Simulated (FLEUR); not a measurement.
# TiSi (Cmmm) in FLEUR: notebook

The runs below take TiSi through band structure, equation of state, with LDA.

Program: FLEUR MaX-R8.1 (later development tree). These are calculated values, not measurements. Logs are shortened: lines on timing, memory, paths and dates and some standing lists are left out, and cuts for length are marked.

## (1) The crystal as given

It takes space group Cmmm (No. 65, orthorhombic). The conventional cell has a = 3.632 Å, b = 4.235 Å, c = 3.804 Å, α = 90.00°, β = 90.00°, γ = 90.00°. Ti (site symmetry mmm) is surrounded by 8 Si at 2.63 to 2.85 Å and 4 Ti at 2.79 Å. Si (site symmetry mmm) is surrounded by 8 Ti at 2.63 to 2.85 Å and 4 Si at 2.79 Å.

The cell comes from a database or a generator and needn't be the stable form of this composition.

## (2) Band structure, LDA

The input, inp.xml:

```xml
<?xml version="1.0" encoding="UTF-8" standalone="no"?>
<fleurInput fleurInputVersion="0.39">
   <comment>
      TiSi                                                                                                
   </comment>
   <calculationSetup>
      <cutoffs Kmax="4.54" Gmax="14.1" GmaxXC="14.1" numbands="0"/>
      <scfLoop itmax="60" minDistance="0.00001" maxIterBroyd="15" imix="Anderson" alpha="0.05" precondParam="0.0" spinf="2.0" sdNocoIR="T"/>
      <coreElectrons ctail="T" frcor="F" kcrel="0" coretail_lmax="0"/>
      <xcFunctional name="vwn" relativisticCorrections="F"/>
      <magnetism jspins="1"/>
      <soc l_soc="F" theta="0.0" phi="0.0" spav="F"/>
      <expertModes spex="0" secvar="F"/>
      <geometryOptimization l_f="F" forcealpha="1.0" forcemix="BFGS" epsdisp="0.00001" epsforce="0.00001"/>
      <ldaU l_linMix="F" mixParam="0.05" spinf="1.0"/>
   </calculationSetup>
   <cell>
      <bzIntegration valenceElectrons="24.0" mode="hist" fermiSmearingEnergy="0.00183747">
         <kPointListSelection listName="default-1"/>
         <!-- k-points included here -->
         <xi:include xmlns:xi="http://www.w3.org/2001/XInclude" href="kpts.xml"> </xi:include>
      </bzIntegration>
      <!-- symmetry operations included here -->
      <xi:include xmlns:xi="http://www.w3.org/2001/XInclude" href="sym.xml"> </xi:include>
      <bulkLattice scale="1.0">
         <bravaisMatrix>
[... 31 lines left out ...]
         </electronConfig>
         <energyParameters s="3" p="3" d="3" f="4"/>
         <lo type="SCLO" l="0" n="2" eDeriv="0"/>
         <lo type="SCLO" l="1" n="2" eDeriv="0"/>
         <lo type="SCLO" l="2" n="3" eDeriv="2"/>
         <lo type="SCLO" l="3" n="4" eDeriv="2"/>
      </species>
   </atomSpecies>
   <atomGroups>
      <atomGroup species="Titanium (Ti)">
         <relPos label="                   1">1.000/2.000 1.000/2.000 .0000000000</relPos>
         <force calculate="T" relaxXYZ="TTT"/>
      </atomGroup>
      <atomGroup species="Silicon (Si)">
         <relPos label="                   2">.0000000000 .0000000000 1.000/2.000</relPos>
         <force calculate="T" relaxXYZ="TTT"/>
      </atomGroup>
   </atomGroups>
   <output dos="F" band="F" slice="F">
      <checks vchk="F" cdinf="F"/>
      <bandDOS minEnergy="-.5*Htr" maxEnergy="0.5*Htr" sigma="0.015" storeEVData="T"/>
      <vacuumDOS vacdos="F" integ="F" star="F" nstars="0" locx1="0.0" locy1="0.0" locx2="0.0" locy2="0.0" nstm="0" tworkf="0.0"/>
      <unfoldingBand unfoldBand="F" supercellX="1" supercellY="1" supercellZ="1"/>
      <plotting iplot="0" polar="F">
         <plot TwoD="T" vec1="  1.0  0.0  0.0" vec2="  0.0  1.0  0.0" vec3="  0.0  0.0  1.0" zero="  0.0  0.0  0.0" file="plot"/>
      </plotting>
      <chargeDensitySlicing numkpt="0" minEigenval="0.0" maxEigenval="0.0" nnne="0" pallst="F"/>
      <specialOutput eonly="F"/>
      <moessbauerParams electricFieldGradient="T" isomerShift="T" coreHyperfine="T" valenceHyperfine="T"/>
      <magneticCircularDichroism mcd="F" energyLo="-10.0" energyUp="0.0"/>
   </output>
  <!-- We include the file relax.xml here to enable relaxations (see documentation) -->
  <xi:include xmlns:xi="http://www.w3.org/2001/XInclude" href="relax.xml"> <xi:fallback/> </xi:include>
</fleurInput>
```

The input, crystal.txt:

```
TiSi
&input cartesian=F /
1.8161780000  -2.1176240000  0.0000000000
1.8161780000  2.1176240000  0.0000000000
0.0000000000  0.0000000000  3.8039340000
1.8897261246
1.0 1.0 1.0

2
22 0.5000000000  0.5000000000  0.0000000000
14 0.0000000000  0.0000000000  0.5000000000

&kpt div1=10 div2=10 div3=7 gamma=T /
```

The input, inp.xml (bands):

```
<?xml version="1.0" encoding="UTF-8" standalone="no"?>
<fleurInput fleurInputVersion="0.39">
   <comment>
      TiSi                                                                                                
   </comment>
   <calculationSetup>
      <cutoffs Kmax="4.54" Gmax="14.1" GmaxXC="14.1" numbands="0"/>
      <scfLoop itmax="60" minDistance="0.00001" maxIterBroyd="15" imix="Anderson" alpha="0.05" precondParam="0.0" spinf="2.0" sdNocoIR="T"/>
      <coreElectrons ctail="T" frcor="F" kcrel="0" coretail_lmax="0"/>
      <xcFunctional name="vwn" relativisticCorrections="F"/>
      <magnetism jspins="1"/>
      <soc l_soc="F" theta="0.0" phi="0.0" spav="F"/>
      <expertModes spex="0" secvar="F"/>
      <geometryOptimization l_f="F" forcealpha="1.0" forcemix="BFGS" epsdisp="0.00001" epsforce="0.00001"/>
      <ldaU l_linMix="F" mixParam="0.05" spinf="1.0"/>
   </calculationSetup>
   <cell>
      <bzIntegration valenceElectrons="24.0" mode="hist" fermiSmearingEnergy="0.00183747">
         <kPointListSelection listName="path-1"/>
         <!-- k-points included here -->
         <xi:include xmlns:xi="http://www.w3.org/2001/XInclude" href="kpts.xml"> </xi:include>
      </bzIntegration>
      <!-- symmetry operations included here -->
      <xi:include xmlns:xi="http://www.w3.org/2001/XInclude" href="sym.xml"> </xi:include>
      <bulkLattice scale="1.0">
[... 31 lines left out ...]
            <stateOccupation state="(3p3/2)" spinUp="0.666667" spinDown="0.666667"/>
         </electronConfig>
         <energyParameters s="3" p="3" d="3" f="4"/>
         <lo type="SCLO" l="0" n="2" eDeriv="0"/>
         <lo type="SCLO" l="1" n="2" eDeriv="0"/>
         <lo type="SCLO" l="2" n="3" eDeriv="2"/>
         <lo type="SCLO" l="3" n="4" eDeriv="2"/>
      </species>
   </atomSpecies>
   <atomGroups>
      <atomGroup species="Titanium (Ti)">
         <relPos label="                   1">1.000/2.000 1.000/2.000 .0000000000</relPos>
         <force calculate="T" relaxXYZ="TTT"/>
      </atomGroup>
      <atomGroup species="Silicon (Si)">
         <relPos label="                   2">.0000000000 .0000000000 1.000/2.000</relPos>
         <force calculate="T" relaxXYZ="TTT"/>
      </atomGroup>
   </atomGroups>
   <output dos="F" band="T" slice="F">
      <checks vchk="F" cdinf="F"/>
      <bandDOS minEnergy="-.5*Htr" maxEnergy="0.5*Htr" sigma="0.015" storeEVData="T"/>
      <vacuumDOS vacdos="F" integ="F" star="F" nstars="0" locx1="0.0" locy1="0.0" locx2="0.0" locy2="0.0" nstm="0" tworkf="0.0"/>
      <unfoldingBand unfoldBand="F" supercellX="1" supercellY="1" supercellZ="1"/>
      <plotting iplot="0" polar="F">
         <plot TwoD="T" vec1="  1.0  0.0  0.0" vec2="  0.0  1.0  0.0" vec3="  0.0  0.0  1.0" zero="  0.0  0.0  0.0" file="plot"/>
      </plotting>
      <chargeDensitySlicing numkpt="0" minEigenval="0.0" maxEigenval="0.0" nnne="0" pallst="F"/>
      <specialOutput eonly="F"/>
      <moessbauerParams electricFieldGradient="T" isomerShift="T" coreHyperfine="T" valenceHyperfine="T"/>
      <magneticCircularDichroism mcd="F" energyLo="-10.0" energyUp="0.0"/>
   </output>
  <!-- We include the file relax.xml here to enable relaxations (see documentation) -->
  <xi:include xmlns:xi="http://www.w3.org/2001/XInclude" href="relax.xml"> <xi:fallback/> </xi:include>
</fleurInput>
```

Potentials or basis: all-electron, FLAPW.

On the command line:

```sh
> inpgen -f crystal.txt -profile fastHighL
> # inp.xml edited to the form shown
> fleur_MPI
> fleur_MPI   # second run, on inp.xml (bands)
```

Output:

```text
Welcome to FLEUR        (www.flapw.de)
      MaX-Release 8.1          (www.max-centre.eu)

 ========== k-point set info ==========
 Selected k-point list: default-1
 k-point list type: mesh
 10 x 10 x 7
 Number of k points: 124

 ------------Calculation Setup---------------------------
 Number of MPI-tasks      :            1
 Number of PE/node        :            1
 Number of OMP-threads    :            1
 Most efficient MPI parallelization for:
           1           2           4          31          62         124
 Additional eigenvalue parallelization possible
 Number of basis functions:          396
 Approximate size of matrices (H+S) per k-point:         0.002 GB
 --------------------------------------------------------
 Iteration:     1   Distance:       7.57248204 me/bohr^3
 Iteration:     2   Distance:       7.05869993 me/bohr^3
 Iteration:     3   Distance:       2.77540788 me/bohr^3
 Iteration:     4   Distance:       1.38076388 me/bohr^3
 Iteration:     5   Distance:       1.05642666 me/bohr^3
 Iteration:     6   Distance:       0.17500448 me/bohr^3
 Iteration:     7   Distance:       0.23065467 me/bohr^3
 Iteration:     8   Distance:       0.01694975 me/bohr^3
 Iteration:     9   Distance:       0.03169557 me/bohr^3
 Iteration:    10   Distance:       0.00234958 me/bohr^3
 Iteration:    11   Distance:       0.00104010 me/bohr^3
 Iteration:    12   Distance:       0.00036060 me/bohr^3
 Iteration:    13   Distance:       0.00003703 me/bohr^3
 Iteration:    14   Distance:       0.00003089 me/bohr^3
 Iteration:    15   Distance:       0.00000297 me/bohr^3

 ********************************************************************
 Run finished successfully
 Stop message:
   all done
 ********************************************************************
```

output (bands):

```text
Welcome to FLEUR        (www.flapw.de)
      MaX-Release 8.1          (www.max-centre.eu)

 ========== k-point set info ==========
 Selected k-point list: path-1
 k-point list type: path
 Number of k points: 60

 ------------Calculation Setup---------------------------
 Number of MPI-tasks      :            1
 Number of PE/node        :            1
 Number of OMP-threads    :            1
 Most efficient MPI parallelization for:
           1           2           3           4           5           6          10          12          15          20          30          60
 Additional eigenvalue parallelization possible
 Number of basis functions:          396
 Approximate size of matrices (H+S) per k-point:         0.002 GB
 --------------------------------------------------------
 Fermi energy correction for metals:
 Fermi energy in bands.* files may not be consistent with last density.
 Please correct it manually (e.g. in band.gnu file).

 Note: Band structure data (together with different weights) is also stored in the banddos.hdf file.
       A convenient way of extracting and plotting the data from that file is by making use of the

 ********************************************************************
 Run finished successfully
 Stop message:
   Charge density postprocessing done.
 ********************************************************************
```

out.xml (last iteration):

```text
<iteration numberForCurrentRun="   15" overallNumber="   15">
         <energyParameters units="Htr">
            <atomicEP atomType="1" spin="1" branch="4s" branchLowest="-1.65" branchHighest="2.12" value="0.2586243653"/>
            <atomicEP atomType="1" spin="1" branch="4p" branchLowest="-0.76" branchHighest="2.60" value="0.3704045332"/>
            <atomicEP atomType="1" spin="1" branch="3d" branchLowest="-9.99" branchHighest="0.63" value="0.3867888570"/>
            <atomicEP atomType="1" spin="1" branch="4f" branchLowest="-9.99" branchHighest="3.04" value="0.6541651686"/>
            <loAtomicEP atomType="1" spin="1" branch="3s" branchLowest="-19.06" branchHighest="-1.65" value="-1.6708203711"/>
            <loAtomicEP atomType="1" spin="1" branch="3p" branchLowest="-15.70" branchHighest="-0.76" value="-0.8119212874"/>
            <loAtomicEP atomType="1" spin="1" branch="3p" branchLowest="-15.70" branchHighest="-0.76" value="-0.8119212874"/>
            <loAtomicEP atomType="1" spin="1" branch="3d" branchLowest="-9.99" branchHighest="0.63" value="0.3864432407"/>
            <loAtomicEP atomType="1" spin="1" branch="4f" branchLowest="-9.99" branchHighest="3.04" value="0.6541674249"/>
            <atomicEP atomType="2" spin="1" branch="3s" branchLowest="-4.50" branchHighest="1.19" value="0.0482975019"/>
            <atomicEP atomType="2" spin="1" branch="3p" branchLowest="-2.92" branchHighest="1.66" value="0.2359367974"/>
            <atomicEP atomType="2" spin="1" branch="3d" branchLowest="-9.99" branchHighest="2.07" value="0.4323654716"/>
            <atomicEP atomType="2" spin="1" branch="4f" branchLowest="-9.99" branchHighest="4.21" value="0.6007618195"/>
            <loAtomicEP atomType="2" spin="1" branch="2s" branchLowest="-64.76" branchHighest="-4.50" value="-4.5063324013"/>
            <loAtomicEP atomType="2" spin="1" branch="2p" branchLowest="-9.99" branchHighest="-2.92" value="-2.9206316467"/>
            <loAtomicEP atomType="2" spin="1" branch="3d" branchLowest="-9.99" branchHighest="2.07" value="0.4323647607"/>
            <loAtomicEP atomType="2" spin="1" branch="4f" branchLowest="-9.99" branchHighest="4.21" value="0.6007646556"/>
         </energyParameters>
         <eigenvalues>
            <eigenvaluesAt spin="1" ikpt="1" k_x="0.00000000" k_y="0.00000000" k_z="0.00000000">
                      -4.5063399730       -2.9220243197       -2.9206723469       -2.9188775858       -1.6735190254
                      -0.8180492986       -0.8028578165       -0.7986760118       -0.0392858256        0.3008186608
                       0.3298211536        0.3472160837        0.4485058195        0.4723580922        0.4927848396
                       0.5775951135        0.6069510529        0.6212907780        0.7019193455
            </eigenvaluesAt>
            <eigenvaluesAt spin="1" ikpt="2" k_x="0.00000000" k_y="0.00000000" k_z="0.14285714">
                      -4.5063399763       -2.9220241393       -2.9206720810       -2.9188773858       -1.6735053086
                      -0.8183565939       -0.8028452554       -0.7986649513       -0.0322416444        0.2568512513
[... 34 lines left out ...]
            <state n="1" l="0" j="0.5" energy="-64.7568544777" weight="1.0000000000"/>
         </coreStates>
         <allElectronCharges>
            <spinDependentCharge spin="1" total="36.0000000" interstitial="3.1833812" mtSpheres="32.8166188"/>
            <totalCharge value="35.9999999998"/>
         </allElectronCharges>
         <moessbauerParams unitsHFF="kG" unitsIS="e/bohr^3" unitsEFG="Htr/bohr^2">
            <coreIsomerShift atomType="1" isTotal="8368.29660">
               <shell n="1" l="0" isomerShift="7689.02446"/>
               <shell n="2" l="0" isomerShift="676.75095"/>
               <shell n="2" l="1" isomerShift="2.52120"/>
            </coreIsomerShift>
            <coreIsomerShift atomType="2" isTotal="1759.22201">
               <shell n="1" l="0" isomerShift="1759.22201"/>
            </coreIsomerShift>
            <isomerShift atomType="1" nucleusRadius="0.0000858" averageDensity="8465.79844"/>
            <isomerShift atomType="2" nucleusRadius="0.0000718" averageDensity="1891.88027"/>
            <electricFieldGradient atomType="1" VXX="-0.04686" VYY="-0.16451" VZZ="0.21137" asymParam="0.55660">
            </electricFieldGradient>
            <electricFieldGradient atomType="2" VXX="0.00537" VYY="0.49590" VZZ="-0.50127" asymParam="0.97858">
            </electricFieldGradient>
         </moessbauerParams>
         <totalEnergy                                    value="    -1141.1061986719" units="Htr">
            <sumOfEigenvalues                            value="     -650.2237727412">
               <coreElectrons value="-617.4314409866"/>
               <valenceElectrons value="-32.7923317546"/>
            </sumOfEigenvalues>
            <densityCoulombPotentialIntegral value="-1719.6642436354"/>
            <densityEffectivePotentialIntegral value="-1799.3714767333"/>
            <chargeDenXCDenIntegral value="-60.2761509957"/>
            <FockExchangeEnergyValence value="0.0000000000"/>
            <FockExchangeEnergyCore value="0.0000000000"/>
            <atomTypeDependentContributions atomType="1">
               <electronNucleiInteractionDifferentMTs value="1011.0902058878"/>
               <MadelungTerm value="-9.6496209788"/>
            </atomTypeDependentContributions>
            <atomTypeDependentContributions atomType="2">
               <electronNucleiInteractionDifferentMTs value="341.5352906942"/>
               <MadelungTerm value="-7.8705122898"/>
            </atomTypeDependentContributions>
            <tkbTimesEntropy value="0.0003323463"/>
            <freeEnergy value="-1141.1065310181"/>
            <extrapolationTo0K value="-1141.1063648450"/>
         </totalEnergy>
         <densityConvergence units="me/bohr^3">
            <chargeDensity spin="1" distance="0.0000029720"/>
         </densityConvergence>
      </iteration>
```

Run time: 89 s. Hardware: 1 thread of Arm Neoverse V2, shared host; peak memory 0.07 GiB.

Results:

| Quantity | Value |
| --- | --- |
| Free energy | -31051.0906 eV |
| Band gap along the path | none (metal or under the smearing width) |
| Valence electrons inside the program's atomic spheres | Ti 10.65; Si 10.16 (radii Ti 2.45, Si 2.16 bohr) |

Levels at the corners of the path, in eV from the Fermi level:
| point | band 10 | band 11 | band 12 | band 13 | band 14 | band 15 |
| --- | --- | --- | --- | --- | --- | --- |
| Γ | -2.35 | -1.56 | -1.09 | 1.67 | 2.32 | 2.87 |
| X | -3.51 | -2.74 | -0.71 | -0.69 | -0.14 | 3.30 |
| S | -6.21 | -2.80 | -0.81 | 1.63 | 2.32 | 4.27 |
| R | -4.66 | -2.49 | -1.67 | 1.41 | 1.79 | 1.84 |
| A | -4.59 | -3.63 | -1.93 | 2.09 | 2.13 | 2.60 |
| Z | -6.37 | -0.79 | 0.58 | 0.62 | 1.68 | 2.95 |
| Γ | -2.35 | -1.56 | -1.09 | 1.67 | 2.32 | 2.87 |
| Y | -3.63 | -1.42 | -1.22 | -0.83 | -0.29 | 2.82 |
| X1 | -3.51 | -2.74 | -0.71 | -0.69 | -0.14 | 3.30 |
| A1 | -4.59 | -3.63 | -1.93 | 2.09 | 2.13 | 2.60 |
| T | -3.76 | -3.30 | -3.11 | 2.14 | 2.71 | 2.79 |
| Y | -3.63 | -1.42 | -1.22 | -0.83 | -0.29 | 2.82 |
| Z | -6.37 | -0.79 | 0.58 | 0.62 | 1.68 | 2.95 |
| T | -3.76 | -3.30 | -3.11 | 2.14 | 2.71 | 2.79 |

Core levels (eV from the Fermi level):
```
atom                                                   levels
1 Ti  1s1/2 -4849.0, 2s1/2 -529.2, 2p1/2 -441.5, 2p3/2 -435.7
2 Si                                            1s1/2 -1772.7
```

## (3) Equation of state, LDA, 13.75 Å³/atom (volume scaled by 0.94)

Changes to inp.xml since step 2:

```diff
@@ -6,3 +6,3 @@
    <calculationSetup>
-      <cutoffs Kmax="4.54" Gmax="14.1" GmaxXC="14.1" numbands="0"/>
+      <cutoffs Kmax="4.69" Gmax="14.5" GmaxXC="14.5" numbands="0"/>
       <scfLoop itmax="60" minDistance="0.00001" maxIterBroyd="15" imix="Anderson" alpha="0.05" precondParam="0.0" spinf="2.0" sdNocoIR="T"/>
@@ -24,3 +24,3 @@
       <xi:include xmlns:xi="http://www.w3.org/2001/XInclude" href="sym.xml"> </xi:include>
-      <bulkLattice scale="1.0">
+      <bulkLattice scale="0.9795861087">
          <bravaisMatrix>
@@ -34,3 +34,3 @@
       <species name="Titanium (Ti)" element="Ti" atomicNumber="22">
-         <mtSphere radius="2.45" gridPoints="811" logIncrement="0.015"/>
+         <mtSphere radius="2.37" gridPoints="811" logIncrement="0.015"/>
          <atomicCutoffs lmax="10" lnonsphr="10"/>
@@ -50,3 +50,3 @@
       <species name="Silicon (Si)" element="Si" atomicNumber="14">
-         <mtSphere radius="2.16" gridPoints="715" logIncrement="0.016"/>
+         <mtSphere radius="2.09" gridPoints="715" logIncrement="0.016"/>
          <atomicCutoffs lmax="9" lnonsphr="9"/>
```

Potentials or basis: all-electron, FLAPW.

On the command line:

```sh
> inpgen -f crystal.txt -profile fastHighL
> # inp.xml edited to the form shown
> fleur_MPI
```

It took 90 s on 1 thread of Arm Neoverse V2, shared host; peak memory 0.09 GiB.

Results (log left out):

| Item | Value |
| --- | --- |
| Free energy | -31051.1333 eV |
| Band gap on the k mesh | none (metal or under the smearing width) |
| Valence electrons inside the program's atomic spheres | Ti 10.56; Si 10.04 (radii Ti 2.37, Si 2.09 bohr) |

## (4) Equation of state, LDA, 14.04 Å³/atom (volume scaled by 0.96)

Changes to inp.xml since step 3:

```diff
@@ -24,3 +24,3 @@
       <xi:include xmlns:xi="http://www.w3.org/2001/XInclude" href="sym.xml"> </xi:include>
-      <bulkLattice scale="0.9795861087">
+      <bulkLattice scale="0.9864848297">
          <bravaisMatrix>
```

On the command line:

```sh
> inpgen -f crystal.txt -profile fastHighL
> # inp.xml edited to the form shown
> fleur_MPI
```

Run time: 92 s. Hardware: 1 thread of Arm Neoverse V2, shared host; peak memory 0.09 GiB.

Results (log left out):

```yaml
Free_energy: -31051.1298 eV
Band_gap_on_the_k_mesh: none (metal or under the smearing width)
Valence_electrons_inside_the_program's_atomic_spheres: Ti 10.52; Si 10.02 (radii Ti 2.37, Si 2.09 bohr)
```

## (5) Equation of state, LDA, 14.63 Å³/atom

Changes to inp.xml since step 4:

```diff
@@ -24,3 +24,3 @@
       <xi:include xmlns:xi="http://www.w3.org/2001/XInclude" href="sym.xml"> </xi:include>
-      <bulkLattice scale="0.9864848297">
+      <bulkLattice scale="1.0000000000">
          <bravaisMatrix>
```

On the command line:

```sh
> inpgen -f crystal.txt -profile fastHighL
> # inp.xml edited to the form shown
> fleur_MPI
```

It took 98 s on 1 thread of Arm Neoverse V2, shared host; peak memory 0.09 GiB.

It converged, with:

- Free energy: -31051.0909 eV
- Band gap on the k mesh: none (metal or under the smearing width)
- Valence electrons inside the program's atomic spheres: Ti 10.46; Si 9.98 (radii Ti 2.37, Si 2.09 bohr)

[end of part 1 of 2]
